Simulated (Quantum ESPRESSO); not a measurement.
## SmCu under changes of volume

One of the cells (21.836 Å³/atom); the others are scaled copies at fixed shape and fractional positions:

```
Sm Cu
1.0
     3.52158    0.00000    0.00000
     0.00000    3.52158    0.00000
     0.00000    0.00000    3.52158
Sm Cu
1 1
Direct
  0.50000 0.50000 0.50000
  0.00000 0.00000 0.00000
```

The cell comes from a database or a generator and needn't be the stable form of this composition.

| Quantity | Value |
| --- | --- |
| Program | Quantum ESPRESSO 7.5 |
| Functional | PBE |
| Potentials or basis | SSSP 1.3 efficiency PBE |
| Cutoff | 748 eV |
| Density cutoff | 5987 eV |
| k mesh | 8 × 8 × 8 |
| Occupations | fermi-dirac, width 0.05 eV |
| Spin | collinear spin, ferromagnetic start |
| Starting moments | [5.0, 0.6] μB |

```csv
volume (Å³/atom),energy over the lowest point (meV/atom),pressure (GPa),moment (μB per cell)
20.526,?,?,?
20.963,35.56,5.6,5.92
21.400,22.22,4.2,5.95
21.836,12.30,3.0,5.97
22.273,5.46,1.9,5.99
22.710,1.44,0.9,6.01
23.147,0.00,0.0,6.03
```

Question: What does the run at 20.526 Å³/atom give?

Answer: Energy over the lowest point 52.67 meV/atom; pressure 7.0 GPa; moment 5.90 μB per cell.

Worked out: A Birch-Murnaghan fit of order 3 (a polynomial in V^(-2/3)) to the other rows has its minimum at 23.19 Å³/atom, just outside them, with B0 = V·E''(V) = 45 GPa and B' = 3.9. It gives 52.64 meV/atom at 20.526 Å³/atom, against the run's 52.67, and -dE/dV = 7.0 GPa, against 7.0. A straight line through the other rows of the moment, of slope 0.0491 μB per Å³/atom, extrapolates to 5.90 μB, against the run's 5.90.

Energies are extrapolated to zero smearing.

Caveats: the magnetic or orbital state may not be the lowest; without U or exact exchange the f levels are misplaced, which can close gaps and shift moments and volumes.

Run times: 7 timed runs behind this (PBE single point; inputs of 2 atoms) took 2.5 to 3.6 min of wall time each (median 2.7 min), on one thread of Arm Neoverse V1. Launch command: `OMP_NUM_THREADS=1 pw.x -in pw.in > pw.out`. The hosts were shared with other jobs.
